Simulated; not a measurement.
A plane-wave DFT run (scalar-relativistic PAW potentials unless the input names others): input and command.

```yaml
crystal:
  lattice:
    - [16.0, 0.0, 0.0]
    - [0.0, 13.3, 0.0]
    - [0.0, 0.0, 4.9396398748]
  atoms:
    - { symbol: Al, position: [0.3544644645, 0.3483759749, 0.0] }
    - { symbol: Al, position: [0.3544644645, 0.6516240251, 0.0] }
    - { symbol: Al, position: [0.2816966967, 0.5, 0.3333333333] }
    - { symbol: Al, position: [0.5727677678, 0.5, 0.0] }
    - { symbol: Al, position: [0.5, 0.3483759749, 0.3333333333] }
    - { symbol: Al, position: [0.5, 0.6516240251, 0.3333333333] }
    - { symbol: Al, position: [0.4272322322, 0.5, 0.6666666667] }
    - { symbol: Al, position: [0.7183033033, 0.5, 0.3333333333] }
    - { symbol: Al, position: [0.6455355355, 0.3483759749, 0.6666666667] }
    - { symbol: Al, position: [0.6455355355, 0.6516240251, 0.6666666667] }
    - { symbol: Co, position: [0.4272322322, 0.5, 0.1666666667] }
    - { symbol: Co, position: [0.3544644645, 0.3483759749, 0.5] }
    - { symbol: Co, position: [0.3544644645, 0.6516240251, 0.5] }
    - { symbol: Co, position: [0.2816966967, 0.5, 0.8333333333] }
    - { symbol: Co, position: [0.6455355355, 0.3483759749, 0.1666666667] }
    - { symbol: Co, position: [0.6455355355, 0.6516240251, 0.1666666667] }
    - { symbol: Co, position: [0.5727677678, 0.5, 0.5] }
    - { symbol: Co, position: [0.5, 0.3483759749, 0.8333333333] }
    - { symbol: Co, position: [0.5, 0.6516240251, 0.8333333333] }
    - { symbol: Co, position: [0.7183033033, 0.5, 0.8333333333] }
basis:
  ecutwfc: 420
kpoints:
  mp_grid: { grid: [1, 1, 11] }
hamiltonian:
  xc: pbe
scf:
  occupations: { method: gaussian, width: 0.05 }
  max_iter: [1, 2]
output:
  forces: true
  eigenvalues: true
  stress: true
relax:
  adjacent_minimum: "off"
  f_tol: 0.02
  max_steps: 45
  cell: { fix: [a, b, alpha, beta, gamma], stress_tol: 0.03 }
```

```bash
dft run input.yaml --threads 4 --pin off --max-ram 11264MiB --backend cpu --events-out ev --progress --plain --runs-dir out
```

Question: What is wrong with this input?

Answer: The program refuses it, because of a value of the wrong type (scf.max_iter: not typed → [1, 2]). Without that key it is accepted.

Abridged log:
```
Error: YAML parse error: error: line 35 column 13: expected string scalar
  --> <input>:35:13
   |
33 | scf:
34 |   occupations: { method: gaussian, width: 0.05 }
35 |   max_iter: [1, 2]
   |             ^ expected string scalar
36 | output:
37 |   forces: true
   |
```